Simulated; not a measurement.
This script for an all-electron LAPW single point of LiF, space group Fm-3m with the DFT code, driven from Python holds a mistake.

Contents of `POSCAR_lif`:
```text
LiF
1.0
   0.00000000    2.01400000    2.01400000
   2.01400000    0.00000000    2.01400000
   2.01400000    2.01400000    0.00000000
Li F
1 1
Direct
   0.00000000    0.00000000    0.00000000
   0.50000000    0.50000000    0.50000000
```

`lif_lapw.py`
```python
# -*- coding: utf-8 -*-
"""LiF with all its electrons on LAPW."""

import dft as az
from ase.io import read


def main():
    atoms = read("POSCAR_lif", format="vasp")
    xtal = az.Crystal.from_ase(atoms)

    job = (
        xtal.calculation()
        .functional("pbesol")
        .kpoints(4.5, 4, 4)
        .occupations("Fixed")
        .pseudopotentials("all_electron", lapw=True)
        .band_table()
    )
    planned = job.session().plan(threads=1)
    facts = planned.describe()
    print("plan:", facts["n_bands"], "bands,", len(facts["kpoints_frac"]), "k-points, plane waves", facts["n_pw_range"], "grid", facts["fft_dense"])
    outcome = planned.execute()
    report = outcome.report

    for key in ("converged", "n_iterations", "n_electrons", "n_kpoints", "n_pw", "n_symmetry_ops", "free_energy_ev", "fermi_energy_ev"):
        print(f"{key:18s} {report[key]}")

    gap = None if "band_edges_ev" not in report else report["band_edges_ev"][1] - report["band_edges_ev"][0]
    print("gap on the k mesh:", "withheld (metal, or smearing too wide to tell)" if gap is None else f"{gap:.3f} eV")
    print("lowest empty less highest filled band, by band count:", round(report["gap_by_band_count_ev"], 3), "eV")

    errors = report["lapw_basis_errors"]
    print(f"estimated basis error {1000 * errors['total_ev_per_atom']:.3f} meV/atom, target {1000 * errors['basis_error_target_ev_per_atom']:.3f}")
    for sphere in errors["spheres"]:
        print(f"  {sphere['species']:2s} muffin-tin radius {sphere['muffin_tin_radius_ang']:.3f} A, core shells {sphere['core_shells']}")


if __name__ == "__main__":
    main()
```

```console
$ python lif_lapw.py
Traceback (most recent call last):
  File "lif_lapw.py", line 40, in <module>
    main()
    ~~~~^^
  File "lif_lapw.py", line 15, in main
    .kpoints(4.5, 4, 4)
     ~~~~~~~^^^^^^^^^^^
  ...
dft.errors.InputError: .kpoints: mesh[0] is a whole number (an int, never a float), got 4.5
$ echo $?
1
```
(Library frames cut from the traceback.)

Find the fault and give the corrected script.

The fault: a mesh division isn't a whole number. The change:

```diff
--- before
+++ after
@@ -14,3 +14,3 @@
         .functional("pbesol")
-        .kpoints(4.5, 4, 4)
+        .kpoints(8)
         .occupations("Fixed")
```

After the fix:

```console
$ python lif_lapw.py
plan: 9 bands, 29 k-points, plane waves [222, 259] grid [18, 18, 18]
converged          True
n_iterations       6
n_electrons        10.0
n_kpoints          29
n_pw               259
n_symmetry_ops     48
free_energy_ev     -2916.9896577923505
fermi_energy_ev    0.7800985838360476
gap on the k mesh: 8.897 eV
lowest empty less highest filled band, by band count: 8.897 eV
estimated basis error 0.077 meV/atom, target 0.250
  Li muffin-tin radius 0.899 A, core shells 0
  F  muffin-tin radius 1.115 A, core shells 1
```

All-electron totals depend on functional, relativistic treatment and basis; only differences at equal settings carry meaning. Semilocal gaps usually lie well under measured ones. With fixed filling the reported Fermi level is the top filled level among the k-points of the SCF. Only differences from the Fermi energy are physical; the zero of the scale is a convention. The structure is a deposited one; some such entries were measured under pressure or heat, so a shift against it needn't be the functional's error alone. Levels are Kohn-Sham eigenvalues on this mesh. Run time: 2.1 s on 1 thread of Intel(R) Xeon(R) 6975P-C (Granite Rapids), on a shared host, peak memory 0.38 GiB.
